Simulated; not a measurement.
## Compressing RhPb₂: a fit and a missing row

RhPb₂, I4/mcm, a = 6.726 Å, c = 5.879 Å. The structure is a COD entry; whether it is the stable form wasn't checked. The program: r2SCAN, PAW, 500 eV, Γ-centred 8×8×8 mesh on 6 atoms, Gaussian smearing 0.10 eV; no spin polarisation. Shape and atoms are relaxed at each volume; pressure is positive in compression.

| V (Å³/atom) | P (GPa) |
| --- | --- |
| 20.829 | ? |
| 21.494 | 3.05 |
| 22.159 | 0.03 |
| 22.823 | -2.46 |
| 23.488 | -4.51 |

Task: Take V0 = 22.159 Å³/atom, count pressures from its P0 = 0.03 GPa, fit the third-order Birch–Murnaghan form to the other rows, and predict the missing pressure.

Result: With the Eulerian strain f = ½[(V0/V)^(2/3) − 1] and y = (P − P0)/[3f(1 + 2f)^(5/2)], the form is the line y = B0 + 1.5 B0 (B0′ − 4) f. Rows (f, y): 0.01026, 93.3; -0.00975, 89.4; -0.01904, 87.6. Means f = -0.006177, y = 90.100; Σ(Δf)² = 0.0004484, ΣΔfΔy = 0.08726; the slope is their ratio. y = 91.30 + 194.6 f GPa, so B0 = 91.3 GPa and B0′ = 4 + 2 × (194.6)/(3 × 91.30) = 5.42. At V = 20.829, f = 0.02106, y = 95.40 and P = 6.71 GPa. The run gave 6.70 GPa, so the fit is 0.01 GPa too high, a small miss on the scale of the series. The form still works here, 33 % of the fitted range beyond its end.

Spin–orbit coupling is left out, which can shift energies with elements as heavy as these.

Cost: 5 runs of about 21 core-minutes in all, on Arm Neoverse V1 (shared hosts).